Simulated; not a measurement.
**Ti3AlN: tests of the settings**

One table from this session's results is given with a row withheld; the runs are named, their logs left out.

Computed with an electronic-structure code (DFT PBE, scalar-relativistic, plane waves, PAW for the base; runs at other levels say so in their headings and inputs, unless a step's input says otherwise).

1 further run of the same task is left out (set aside as unsound or not needed).

**Starting point**

It takes space group Pm-3m (No. 221, cubic). Conventional cell: a = 4.117 Å, b = 4.117 Å, c = 4.117 Å, α = 90.00°, β = 90.00°, γ = 90.00°. Ti (site symmetry 4/mmm) is surrounded by 2 N at 2.06 Å. Al (site symmetry m-3m) is surrounded by 12 Ti at 2.91 Å. N (site symmetry m-3m) is surrounded by 6 Ti at 2.06 Å.

Structure file:

```
Ti Al N
1.0
     4.11701    0.00000    0.00000
     0.00000    4.11701    0.00000
     0.00000    0.00000    4.11701
Ti Al N
3 1 1
Direct
  0.50000 0.00000 0.50000
  0.50000 0.50000 0.00000
  0.00000 0.50000 0.50000
  0.00000 0.00000 0.00000
  0.50000 0.50000 0.50000
```

Source of the structure: the Materials Project (structure only). It is taken as it stands there.

**The base input**

The input, input.yaml:

```yaml
crystal:
  lattice:
    - [4.1170085867, 0.0, 0.0]
    - [0.0, 4.1170085867, 0.0]
    - [0.0, 0.0, 4.1170085867]
  atoms:
    - { symbol: Ti, position: [0.5, 0.0, 0.5] }
    - { symbol: Ti, position: [0.5, 0.5, 0.0] }
    - { symbol: Ti, position: [0.0, 0.5, 0.5] }
    - { symbol: Al, position: [0.0, 0.0, 0.0] }
    - { symbol: "N", position: [0.5, 0.5, 0.5] }
basis:
  ecutwfc: 420
kpoints:
  mp_grid: { grid: [10, 10, 10] }
hamiltonian:
  xc: pbe
scf:
  occupations: { method: gaussian, width: 0.1 }
output:
  forces: true
  stress: true
  eigenvalues: true
  populations: true
  write_density: true
  write_potential: true
  elf: true
  volumetric_format: npy
```

It was run beforehand and gave: -1685.0493 eV/atom at zero smearing, pressure 1.16 GPa, largest force 0.000 eV/Å, no gap on the mesh, in 7 SCF cycles and 11 s.

Set-up of the first run:

The input, input.yaml:

```yaml
crystal:
  lattice:
    - [4.1170085867, 0.0, 0.0]
    - [0.0, 4.1170085867, 0.0]
    - [0.0, 0.0, 4.1170085867]
  atoms:
    - { symbol: Ti, position: [0.5, 0.0, 0.5] }
    - { symbol: Ti, position: [0.5, 0.5, 0.0] }
    - { symbol: Ti, position: [0.0, 0.5, 0.5] }
    - { symbol: Al, position: [0.0, 0.0, 0.0] }
    - { symbol: "N", position: [0.5, 0.5, 0.5] }
basis:
  ecutwfc: 420
kpoints:
  mp_grid: { grid: [10, 10, 10] }
hamiltonian:
  xc: lda
scf:
  occupations: { method: gaussian, width: 0.1 }
output:
  forces: true
  stress: true
  eigenvalues: true
```

Command:

```bash
dft run input.yaml --threads 1 --pin off --max-ram 2560MiB --backend cpu --events-out ev --progress --plain --runs-dir out
```

Among the steps run: Functional: LDA; Functional set to PBEsol; Functional set to r2SCAN.

One table of the session follows, with a row left open; its other results are not shown here.

It belongs to the step «What the functional changes». 

```
functional  pressure (GPa)
       PBE             1.2
       LDA            -8.1
    PBEsol               ?
    r2SCAN            -0.7
```

Q: Estimate the row for PBEsol from the others.

As computed: pressure (GPa): -3.8. In the column «pressure (GPa)» it lies between LDA (-8.1) and r2SCAN (-0.7).

Wall time of the runs with 5 atoms in the input, where recorded: PBEsol single point, 8.1 s; LDA single point, 8.7 s; r2SCAN single point, 16 s; PBE single point (3 runs), 11 to 32 s each. They ran on one thread of Intel Xeon Platinum 8259CL (Skylake/Cascade Lake). This isn't a like-for-like benchmark. The hosts were shared with other jobs. The program was a development build.
